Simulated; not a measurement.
Level of theory: DFT PBE, scalar-relativistic, plane waves, PAW. Settings: cutoff 420 eV, Γ-centred meshes spaced at most about 0.3 Å⁻¹, and about 0.25 Å⁻¹ or finer for metals (2π included), Gaussian smearing. No spin polarisation.

Temperature and zero-point effects are left out.

**Question.** Order these relaxed structures of Zr2AlC by energy, lowest first, with the energy over the lowest of them.
1. Space group I-42d (No. 122), tetragonal, a = 6.706 Å, c = 6.381 Å. Around Zr lie 2 C at 2.22 Å, 2 Al at 2.84 Å, 2 Al at 3.16 Å and 6 Zr at 3.32–3.33 Å; Al has 4 Zr at 2.84 Å, 4 Zr at 3.16 Å and 2 C at 3.19 Å; C is surrounded by 4 Zr at 2.22 Å and 2 Al at 3.19 Å.
2. Space group Pmmm (No. 47), orthorhombic, a = 2.945 Å, b = 3.169 Å, c = 8.263 Å. Around Zr lie 2 C at 2.22 Å, 5 Zr at 2.94–3.17 Å and 2 Al at 3.02 Å; Al is surrounded by 2 Al at 2.94 Å, 4 Zr at 3.02 Å and 2 Al at 3.17 Å; C is surrounded by 4 Zr at 2.22 Å.

**Answer.** 1 (0 meV/atom), 2 (351 meV/atom). Counting Al or Zr atoms around C (for each partner element, those within 1.25 times its shortest distance or 1.15 times the sum of covalent radii, where it is the nearest in units of that sum or under 1.3): cell 1 has C 4; cell 2 has C 4. Both come from invented guesses. The lowest form computed isn't among them: it has the MAX phase (211) type, space group P6_3/mmc (No. 194), 17.4 Å³/atom, is reached from a Materials Project cell and lies 0.60 eV/atom below the best shown.

Cells relaxed within their symmetry can be saddle points. Some types were kept out of the candidates beforehand, so the set may lack a known form.
